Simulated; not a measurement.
H interstitial in SiO2

Theory: DFT PBE, scalar-relativistic, plane waves, PAW. Run with 420 eV cutoff, 2×2×2 k-mesh, shifted by half a step, Gaussian smearing of 0.01 eV, collinear spin in charge 0 alone.

Host crystal, relaxed:

```yaml
crystal:
  lattice:
    - [5.02004, 0.00000, 0.00000]
    - [-2.51002, 4.34748, 0.00000]
    - [0.00000, 0.00000, 5.50947]
  atoms:
    - { symbol: Si, position: [0.52347, 0.52347, 0.00000] }
    - { symbol: Si, position: [0.00000, 0.47653, 0.66667] }
    - { symbol: Si, position: [0.47653, 0.00000, 0.33333] }
    - { symbol: O, position: [0.25576, 0.41446, 0.79457] }
    - { symbol: O, position: [0.58554, 0.84130, 0.12791] }
    - { symbol: O, position: [0.15870, 0.74424, 0.46124] }
    - { symbol: O, position: [0.41446, 0.25576, 0.20543] }
    - { symbol: O, position: [0.74424, 0.15870, 0.53876] }
    - { symbol: O, position: [0.84130, 0.58554, 0.87209] }
```

Supercell of 27 atoms, rows in host cell vectors: -1 0 -1; 1 1 -1; 0 -1 -1. Atoms relax at the host's cell from a start displaced at random by 0.06 Å near the defect, so other minima may exist. The cell is small, so energies carry finite-size errors of tenths of an eV. The host's Kohn–Sham gap is 5.68 eV. Atoms are taken from and returned to the elements' standard states. Charged cells are corrected for image charges with the computed static dielectric tensor (mean 4.6) and aligned with the host's potential at far atoms (alignment terms reach 0.10 eV). No band-filling term is added, and the Fermi level counts from the host's valence band top.

Defect: H interstitial set at (0.000, 0.333, 0.167) of the host cell. In charges +1, -1 some atom moved by up to 1.5 Å, so the relaxed defect can differ in kind from the start. Before relaxation its nearest neighbours are 2 O at 2.31 Å, 2 O at 2.34 Å, 2 O at 2.42 Å, 2 Si at 2.48 Å.

| charge | E_f at the valence band top (eV) | over the neutral state (eV) | moment (μB) | largest move (Å) | atoms near the site |
| --- | --- | --- | --- | --- | --- |
| +1 | -1.70 | -4.37 | 0.00 | 1.55 | 1 O at 1.01 Å |
| 0 | 2.67 | 0.00 | 1.00 | 0.09 | 1 O at 2.38 Å, 1 O at 2.39 Å, 1 O at 2.42 Å, 2 O at 2.43 Å, 1 O at 2.44 Å, 1 Si at 2.50 Å, 1 Si at 2.51 Å, 1 O at 2.73 Å, 1 O at 2.78 Å |
| -1 | 5.93 | 3.27 | 0.00 | 0.69 | 1 Si at 1.52 Å |

Among the charges computed the stable one is +1 at the valence band top, changing to -1 at 3.82 eV. Other sites of the defect weren't tried.

Time and hardware: 7 of the runs behind this (inputs of 2 to 28 atoms) took 1.4 to 80 s of wall time each (median 39 s), on 1 to 4 threads of Intel Xeon Platinum 8259CL (Skylake/Cascade Lake) or Intel Xeon Platinum 8375C (Ice Lake), where recorded. Of these: PBE single point (27 atoms), 3.3 s on 4 threads; PBE relaxation (3 runs, 28 atoms), 60 to 80 s each on 4 threads. Launch command of the longest: `dft run input.yaml --threads 4 --pin off --max-ram 10240MiB --backend cpu --events-out ev --progress --plain --runs-dir out`. This isn't a like-for-like benchmark. Some machines were shared with other jobs. The program was a development build.
